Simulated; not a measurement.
Computed with DFT PBE, scalar-relativistic, plane waves, PAW. Settings: cutoff 420 eV, Γ-centred meshes spaced at most about 0.3 Å⁻¹ (2π included), Gaussian smearing. No spin polarisation.

Temperature and zero-point effects are left out.

Two forms of La2Se3 were relaxed alike.

A.

```cif
data_structure
_symmetry_space_group_name_H-M 'I-42d'
_symmetry_Int_Tables_number 122
_cell_length_a 9.1128
_cell_length_b 9.1128
_cell_length_c 27.2445
_cell_angle_alpha 90.000
_cell_angle_beta 90.000
_cell_angle_gamma 90.000
_cell_volume 2262.45
loop_
_atom_site_label
_atom_site_type_symbol
_atom_site_symmetry_multiplicity
_atom_site_Wyckoff_symbol
_atom_site_fract_x
_atom_site_fract_y
_atom_site_fract_z
_atom_site_occupancy
La1 La 16 e 0.36298 0.24184 0.46074 1
La2 La 8 c 0.00000 0.50000 0.41561 1
La3 La 8 d 0.75000 0.11991 0.37500 1
Se1 Se 16 e 0.92691 0.81947 0.39579 1
Se2 Se 16 e 0.67495 0.42802 0.43307 1
Se3 Se 16 e 0.41947 0.32975 0.23382 1
```

B.

```cif
data_structure
_symmetry_space_group_name_H-M 'P-3m1'
_symmetry_Int_Tables_number 164
_cell_length_a 4.8494
_cell_length_b 4.8494
_cell_length_c 7.4793
_cell_angle_alpha 90.000
_cell_angle_beta 90.000
_cell_angle_gamma 120.000
_cell_volume 152.33
loop_
_atom_site_label
_atom_site_type_symbol
_atom_site_symmetry_multiplicity
_atom_site_Wyckoff_symbol
_atom_site_fract_x
_atom_site_fract_y
_atom_site_fract_z
_atom_site_occupancy
La1 La 2 d 0.66667 0.33333 0.76233 1
Se1 Se 2 d 0.66667 0.33333 0.35274 1
Se2 Se 1 a 0.00000 0.00000 0.00000 1
```

Question: Which is lower in energy, and by how much?

Answer: A is lower, by 68 meV/atom. A has space group I-42d (No. 122), 28.3 Å³/atom and a gap of 1.56 eV on its mesh; B has the La2O3 (A sesquioxide) type, space group P-3m1 (No. 164), 30.5 Å³/atom and a gap of 1.79 eV. Counting Se atoms around La (those within 1.25 times the shortest such distance or 1.15 times the sum of covalent radii), A has La 8 and B has La 7. The denser one is the lower, and pressure would at first widen the difference. In A, La on a site of symmetry 1 has 8 Se at 3.01–3.40 Å; La on a site of symmetry 2 has 8 Se at 3.03–3.23 Å; Se on its first site has 5 La at 3.01–3.23 Å and 3 Se at 3.42–3.55 Å; 3 more sites not described. In B, La has 4 Se at 2.93–3.06 Å and 3 Se at 3.32 Å; around Se on a site of symmetry 3m lie 4 La at 2.93–3.06 Å, 3 Se at 3.56 Å and 3 Se at 3.85 Å; Se on a site of symmetry -3m has 6 La at 3.32 Å and 6 Se at 3.85 Å. Origin: A, reached from a Materials Project cell; B, invented. Shaken at random and relaxed again, B came back. Checks on B: no imaginary mode on a 2×2×1 q mesh.

Kohn–Sham gaps at this level usually fall short of measured ones.
